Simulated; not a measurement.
## AlRh under changes of volume

One of the cells (13.196 Å³/atom); the others are scaled copies at fixed shape and fractional positions:

```xyz
2
Lattice="2.9773 0.0000 0.0000 0.0000 2.9773 0.0000 0.0000 0.0000 2.9773" Properties=species:S:1:pos:R:3 pbc="T T T"
Rh    1.4887    1.4887    1.4887
Al    0.0000    0.0000    0.0000
```

The cell comes from a database or a generator and needn't be the stable form of this composition.

```yaml
Program: an electronic-structure code
Functional: r2SCAN
Potentials_or_basis: all-electron LAPW, scalar-relativistic
Cutoff: 246 eV (chosen from the basis error)
Basis_error_allowed: 0.001 eV/atom
k_mesh: 9 × 9 × 9
Occupations: fermi-dirac, width 0.05 eV
Spin: no spin polarisation
```

```csv
volume (Å³/atom),energy over the lowest point (meV/atom),pressure (GPa)
12.404,36.37,15.4
12.668,15.75,9.8
12.932,3.92,4.7
13.196,0.00,0.2
13.460,?,?
13.724,12.69,-7.5
13.988,27.88,-10.8
```

What does the run at 13.460 Å³/atom give?

Energy over the lowest point 3.17 meV/atom; pressure -3.9 GPa.

Worked out: A Birch-Murnaghan fit of order 3 (a polynomial in V^(-2/3)) to the other rows has its minimum at 13.21 Å³/atom with B0 = V·E''(V) = 214 GPa and B' = 4.5. It gives 3.17 meV/atom at 13.460 Å³/atom, against the run's 3.17, and -dE/dV = -3.9 GPa, against -3.9.

Energies are extrapolated to zero smearing.

Run times: 7 timed runs behind this (r2SCAN single point; inputs of 2 atoms) took 8.5 to 13 s of wall time each (median 11 s), on one thread of Intel Xeon at 2.7 GHz. Launch command: `dft run input.yaml --threads 1 --pin off --max-ram 3072MiB --backend cpu --events-out ev --progress --plain --runs-dir out`. The hosts were shared with other jobs. The program was a development build.
